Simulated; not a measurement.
Runs of the program on TePt. The structure is trigonal, space group R-3m (No. 166). Conventional cell: a = 3.963 Å, b = 3.963 Å, c = 19.983 Å, α = 90.00°, β = 90.00°, γ = 120.00°. Around Pt (site symmetry 3m) lie 3 Te at 2.59 Å and 3 Pt at 2.72 Å. Te (site symmetry 3m) is surrounded by 3 Pt at 2.59 Å.

| task | level | k mesh | points for each segment of the path | atoms under strain | mesh quality | gap on the mesh (eV) | pressure (GPa) | largest force (eV/Å) |
| --- | --- | --- | --- | --- | --- | --- | --- | --- |
| phonons | PBE | 6 × 6 × 6 | - | - | not flagged | none | - | - |
| band structure | HSE03 | 4 × 4 × 4 | 4 | - | coarse | none | (a) | 0.28 |
| band structure | HSE06 | 4 × 4 × 4 | 4 | - | coarse | none | 0.6 | 0.29 |
| elastic constants | LDA | 6 × 6 × 6 | - | relaxed | not flagged | none | (b) | - |

Alike in all rows: potentials or basis built-in PAW; no spin polarisation; cell as given; cutoff (eV) 420; smearing fermi-dirac 0.05 eV.

Q: Fill in the values left out.

A: (a) 1.1; (b) -1.7.

Caveats: some runs use coarse meshes; the PAW data sets come from PBE, with cores solved anew for the run's functional, which leaves a small shift of forces and pressure (some runs); spin-orbit coupling is left out, which moves the levels of the heavy elements (some runs); the thresholds are loose for stress (some runs); elastic constants of metals need much finer meshes, so these are rough (some runs).

A k mesh can miss the band edges, and the runs leave out spin-orbit coupling on Pt, Te.

A gap of «none» marks a metal or a gap under the smearing width.

Wall times: PBE phonon run, 91 s; LDA elastic-constant run (4 atoms), 2.8 min; HSE06 band structure (4 atoms), 4.9 min; HSE03 band structure (4 atoms), 4.9 min. They ran on 2 threads of Intel Xeon Platinum 8259CL (Skylake/Cascade Lake) or Intel Xeon Platinum 8488C (Sapphire Rapids). Each time covers all that its run computed. The hosts were shared with other jobs. The program was a development build.
